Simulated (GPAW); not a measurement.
The system is TiC.

```
Ti C
1.0
     0.00000    2.16572    2.16572
     2.16572    0.00000    2.16572
     2.16572    2.16572    0.00000
Ti C
1 1
Direct
  0.00000 0.00000 0.00000
  0.50000 0.50000 0.50000
```

The cell is a database's computed one.

* Program: GPAW 26.7.0
* Task: relaxation of cell and atoms
* Functional: revPBE
* Dispersion: D3(BJ)
* Potentials or basis: the program's PAW data sets (release 1.2.1) made for this functional
* Cutoff: 800 eV
* Basis: pw
* k mesh: 11 × 11 × 11
* Occupations: fermi-dirac, width 0.05 eV
* Spin: no spin polarisation

At the start: pressure -9.8 GPa; volume 10.16 Å³/atom.

Task: Where does the relaxation end?

Result: Over 10 steps the energy falls by 10.9 meV/atom and the volume is 9.78 Å³/atom (-3.8 %); space group Fm-3m (No. 225, to 0.05 Å).

Step by step:
| step | energy change (eV) | largest force (eV/Å) | pressure (GPa) | volume (Å³) |
| --- | --- | --- | --- | --- |
| 1 | 0.0000 | 0.0000 | -9.75 | 20.32 |
| 2 | -0.0095 | 0.0000 | -7.56 | 20.13 |
| 3 | -0.0198 | 0.0000 | -3.47 | 19.80 |
| 4 | -0.0205 | 0.0000 | 1.79 | 19.42 |
| 5 | -0.0206 | 0.0000 | 1.68 | 19.42 |
| 6 | -0.0209 | 0.0000 | 1.46 | 19.44 |
| 7 | -0.0211 | 0.0000 | 1.15 | 19.46 |
| 8 | -0.0214 | 0.0000 | 0.77 | 19.49 |
| 9 | -0.0216 | 0.0000 | 0.34 | 19.52 |
| 10 | -0.0217 | 0.0000 | -0.10 | 19.55 |

Final structure:
```
Ti C
1.0
     0.00000    2.13817    2.13817
     2.13817    0.00000    2.13817
     2.13817    2.13817    0.00000
Ti C
1 1
Cartesian
  0.0000 0.0000 0.0000
  2.1382 2.1382 2.1382
```

Caveat: the real-space grid changes only in steps as the cell moves; pairwise dispersion overbinds metals, which lowers pressure and volume.

The revPBE+D3(BJ) cell relaxation behind this (2 atoms in its input) took 2 min of wall time on one thread of Intel Xeon Platinum 8259CL (Skylake/Cascade Lake). The host was shared, so the time is rough.
